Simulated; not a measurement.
## Where the states of BaGe lie

```cif
data_structure
_symmetry_space_group_name_H-M 'Cmcm'
_symmetry_Int_Tables_number 63
_cell_length_a 5.0570
_cell_length_b 11.9420
_cell_length_c 4.2990
_cell_angle_alpha 90.000
_cell_angle_beta 90.000
_cell_angle_gamma 90.000
_cell_volume 259.62
loop_
_atom_site_label
_atom_site_type_symbol
_atom_site_symmetry_multiplicity
_atom_site_Wyckoff_symbol
_atom_site_fract_x
_atom_site_fract_y
_atom_site_fract_z
_atom_site_occupancy
Ba1 Ba 4 c 0.00000 0.14000 0.25000 1
Ge1 Ge 4 c 0.00000 0.43600 0.25000 1
```

The runs use the primitive cell with vectors (2.529, -5.971, 0.000), (2.529, 5.971, 0.000), (0.000, 0.000, 4.299) Å, to which the k mesh refers.

It takes space group Cmcm (No. 63, orthorhombic). The conventional cell has a = 5.057 Å, b = 11.942 Å, c = 4.299 Å, α = 90.00°, β = 90.00°, γ = 90.00°. Ba (site symmetry m2m) is surrounded by 7 Ge at 3.44 to 3.53 Å. Ge (site symmetry m2m) has 2 Ge at 2.64 Å as nearest neighbours.

The cell is COD entry 2311050, as deposited and not checked against the literature; nothing was relaxed.

No spin–orbit coupling, which matters for the heavy atoms here.

Method: DFT, PBE, all-electron LAPW, scalar-relativistic.

Numerical set-up: a Γ-centred 7×7×8 k mesh, Fermi–Dirac smearing of 0.05 eV, basis error target 0.5 meV/atom, no spin polarisation.

States per eV and cell, averaged over 0.6 eV, from -10.0 to 3.0 eV, with energies (bin centres) from the Fermi level; empty bins are left out. 

| E (eV) | total |
| --- | --- |
| -9.8 | 0.21 |
| -9.2 | 1.69 |
| -8.6 | 0.94 |
| -8.0 | 0.73 |
| -7.4 | 0.64 |
| -6.8 | 0.66 |
| -6.2 | 1.19 |
| -5.6 | 0.60 |
| -3.2 | 0.38 |
| -2.6 | 2.74 |
| -2.0 | 3.26 |
| -1.4 | 2.99 |
| -0.8 | 3.06 |
| -0.2 | 1.03 |
| 0.4 | 3.44 |
| 1.0 | 2.97 |
| 1.6 | 2.28 |
| 2.2 | 3.75 |
| 2.8 | 4.43 |

Timing: the run behind this (4 atoms in its input) needed 4.9 min of wall time on one thread (processor not recorded). The program was a development build.
